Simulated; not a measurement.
# Trial inputs on Sc3InC

The reference input for the program (plane-wave DFT with PAW):

```yaml
crystal:
  lattice:
    - [4.55062037, 0.0, 0.0]
    - [0.0, 4.55062037, 0.0]
    - [0.0, 0.0, 4.55062037]
  atoms:
    - { symbol: Sc, position: [0.5, 0.0, 0.5] }
    - { symbol: Sc, position: [0.0, 0.5, 0.5] }
    - { symbol: Sc, position: [0.5, 0.5, 0.0] }
    - { symbol: In, position: [0.0, 0.0, 0.0] }
    - { symbol: C, position: [0.5, 0.5, 0.5] }
basis:
  ecutwfc: 420
kpoints:
  mp_grid: { grid: [4, 4, 4] }
hamiltonian:
  xc: pbe
scf:
  occupations: { method: gaussian, width: 0.1 }
output:
  forces: true
  stress: true
  eigenvalues: true
```

Command:

```bash
dft run input.yaml --threads 1 --pin off --max-ram 1331MiB --backend cpu --events-out ev --progress --plain --runs-dir out
```

The run converges in 6 SCF iterations on 10 irreducible k-points: pressure 0.16 GPa, no gap.

The inputs are trials, many of them unsound on purpose. Their numbers show the effect of the settings and aren't properties of the material. Each trial's input is given as a difference from the reference's; energies are extrapolated to zero smearing where there is one, and pressure is positive in compression. Charged cells sit in a uniform background, and their pressures hang on that convention.

Trial 1:

```diff
 basis:
-  ecutwfc: 420
+  ecutwfc: "22 Ha"
```

The run converges in 6 SCF iterations on 10 irreducible k-points: energy 1.27 meV per atom below the reference, pressure 0.16 GPa, no gap.

Trial 2:

```diff
 basis:
-  ecutwfc: 420
+  ecutwfc: "9 Ha"
+  ecutrho_ratio: 4
+  precision: f64
 hamiltonian:
+  pseudopotentials: { kind: nc }
 scf:
+  eigensolver: { real_solve: false }
+  max_iter: 70
```

The run converges in 9 SCF iterations on 10 irreducible k-points: pressure -1.64 GPa (unreliable at so low a cutoff), no gap. It warns that the cutoff lies under the recommended one, 1116 eV for these potentials.

Trial 3:

```diff
 kpoints:
-  mp_grid: { grid: [4, 4, 4] }
+  mp_grid: { grid: [3, 2, 2] }
 hamiltonian:
-  xc: pbe
+  xc: blyp
```

The run converges in 8 SCF iterations on 6 irreducible k-points: pressure 3.11 GPa, no gap. It warns that the mesh lowers the symmetry.

Trial 4:

```diff
-basis:
-  ecutwfc: 420
+basis: {}
 hamiltonian:
+  pseudopotentials: { kind: nc }
 scf:
+  lower_state_search: "off"
```

The run converges in 9 SCF iterations on 10 irreducible k-points: at 1116 eV, the cutoff that these potentials take when none is typed, pressure 0.24 GPa, no gap.

Trial 5:

```diff
 scf:
-  occupations: { method: gaussian, width: 0.1 }
+  occupations: { method: fermi_dirac, width: 0.15 }
+  n_extra_bands: 2
 output:
+  dos: {}
```

The run converges in 7 SCF iterations on 10 irreducible k-points: energy 2.65 meV per atom above the reference, pressure 0.25 GPa, no gap.

Trial 6 (origin moved):

```diff
 crystal:
   atoms:
-    - { symbol: Sc, position: [0.5, 0.0, 0.5] }
-    - { symbol: Sc, position: [0.0, 0.5, 0.5] }
-    - { symbol: Sc, position: [0.5, 0.5, 0.0] }
-    - { symbol: In, position: [0.0, 0.0, 0.0] }
-    - { symbol: C, position: [0.5, 0.5, 0.5] }
+    - { symbol: Sc, position: [1.119, 0.404, 1.372] }
+    - { symbol: Sc, position: [0.619, 0.904, 1.372] }
+    - { symbol: Sc, position: [1.119, 0.904, 0.872] }
+    - { symbol: In, position: [0.619, 0.404, 0.872] }
+    - { symbol: C, position: [1.119, 0.904, 1.372] }
+total_charge: -40
 kpoints:
-  mp_grid: { grid: [4, 4, 4] }
+  mp_grid: { grid: [1, 4, 4] }
 hamiltonian:
+  dispersion: d3bj
 scf:
+  n_extra_bands: 30
+  max_iter: 60
```

The run converges in 14 SCF iterations on 6 irreducible k-points: pressure -112 GPa (with the neutralising background of the charged cell), no gap. It warns that the mesh lowers the symmetry.

Wall times with 5 atoms in the input: BLYP single point, 3.7 s; PBE single point (5 runs), 4.1 to 14 s each; PBE+D3(BJ) single point, 11 s. They ran on one thread (processor not recorded). Each time covers all that its run computed. The program was a development build.
